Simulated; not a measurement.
## Relaxation: NaGa$_{4}$

input.yaml:

```yaml
crystal:
  lattice:
    - [0.0, 4.245658, 0.0]
    - [4.245658, 0.0, 0.0]
    - [2.122829, 2.122829, -5.656863]
  atoms:
    - { symbol: Ga, position: [0.75, 0.25, 0.5] }
    - { symbol: Ga, position: [0.25, 0.75, 0.5] }
    - { symbol: Na, position: [0.0, 0.0, 0.0] }
    - { symbol: Ga, position: [0.3888, 0.3888, 0.2224] }
    - { symbol: Ga, position: [0.6112, 0.6112, 0.7776] }
  symmetry: { tolerance: 0.0003 }
kpoints:
  mp_grid: { grid: [7, 7, 7], shift: [0, 0, 0] }
magnetization:
  spin_polarized: false
scf:
  occupations: { method: fermi_dirac }
  lower_state_search: "off"
hamiltonian:
  pseudopotentials: { kind: paw }
  xc: pbe
basis:
  ecutwfc: 420
  fft_grid_basis: typed
relax:
  max_steps: 40
  cell: { p_target: 0.0 }
  f_tol: 0.03
output:
  forces: true
  stress: true
  eigenvalues: true
  bader: true
  populations: true
  elf: true
  write_potential: true
  volumetric_format: npy
  dos:
    e_range: [-12, 8]
    de: 0.05
    projected: { site_lists: { Ga: [Ga], Na: [Na] } }
checkpoint:
  read: saved_state
```

Run with:

```bash
dft run input.yaml --threads 2 --pin off --max-ram 2560MiB --backend cpu --events-out ev --progress --plain --runs-dir out
```

Origin of the cell: a database entry, scaled a little.

The smearing width isn't typed, so it takes its default of 0.1 eV.

The saved state is a converged single point of the same cell.

Steps («new basis» is an SCF on plane waves selected anew at the same cell):

```json
{"step": "1", "ΔF (meV/atom)": "0.0", "max force component (eV/Å)": "0.123", "P (GPa)": "0.68", "volume (Å³)": "101.97", "SCF iterations": "7", "step was": "accepted"}
{"step": "2", "ΔF (meV/atom)": "-1.0", "max force component (eV/Å)": "0.026", "P (GPa)": "0.19", "volume (Å³)": "103.21", "SCF iterations": "5", "step was": "accepted"}
{"step": "3", "ΔF (meV/atom)": "-1.1", "max force component (eV/Å)": "0.001", "P (GPa)": "0.01", "volume (Å³)": "103.69", "SCF iterations": "5", "step was": "accepted"}
{"step": "4", "ΔF (meV/atom)": "-1.1", "max force component (eV/Å)": "0.001", "P (GPa)": "0.01", "volume (Å³)": "103.69", "SCF iterations": "8", "step was": "new basis"}
```

Step 1, with forces in eV/Å:

```xyz
5
Lattice="0.000 4.246 0.000 4.246 0.000 0.000 2.123 2.123 -5.657" Properties=species:S:1:pos:R:3:forces:R:3 pbc="T T T" step=1
Ga    2.123    4.246   -2.828    0.000    0.000    0.000
Ga    4.246    2.123   -2.828    0.000    0.000    0.000
Na    0.000    0.000    0.000    0.000    0.000    0.000
Ga    2.123    2.123   -1.258    0.000    0.000    0.123
Ga    4.246    4.246   -4.399    0.000    0.000   -0.123
```

Step 2, with forces in eV/Å:

```xyz
5
Lattice="0.000 4.274 0.000 4.274 0.000 0.000 2.137 2.137 -5.649" Properties=species:S:1:pos:R:3:forces:R:3 pbc="T T T" step=2
Ga    2.137    4.274   -2.824    0.000    0.000    0.000
Ga    4.274    2.137   -2.824    0.000    0.000    0.000
Na    0.000    0.000    0.000    0.000    0.000    0.000
Ga    2.137    2.137   -1.253    0.000    0.000    0.026
Ga    4.274    4.274   -4.396    0.000    0.000   -0.026
```

Step 4, with forces in eV/Å:

```xyz
5
Lattice="0.000 4.286 0.000 4.286 0.000 0.000 2.143 2.143 -5.646" Properties=species:S:1:pos:R:3:forces:R:3 pbc="T T T" step=4
Ga    2.143    4.286   -2.823    0.000    0.000    0.000
Ga    4.286    2.143   -2.823    0.000    0.000    0.000
Na    0.000    0.000    0.000    0.000    0.000    0.000
Ga    2.143    2.143   -1.252    0.000    0.000    0.001
Ga    4.286    4.286   -4.394    0.000    0.000   -0.001
```

```yaml
Free_energy_lowered_by: 1.1 meV/atom
Volume_change: 1.69 %
Final_pressure: 0.01 GPa
Relaxation_steps_listed: 4
```

Caveats: no moments, though an odd count or open d shells may carry them; the relaxation held the start's symmetry, so the end may be a saddle point.

The run took 77 s on 2 threads of Arm Neoverse N1, on a shared host, peak memory 0.45 GiB, from a saved density.
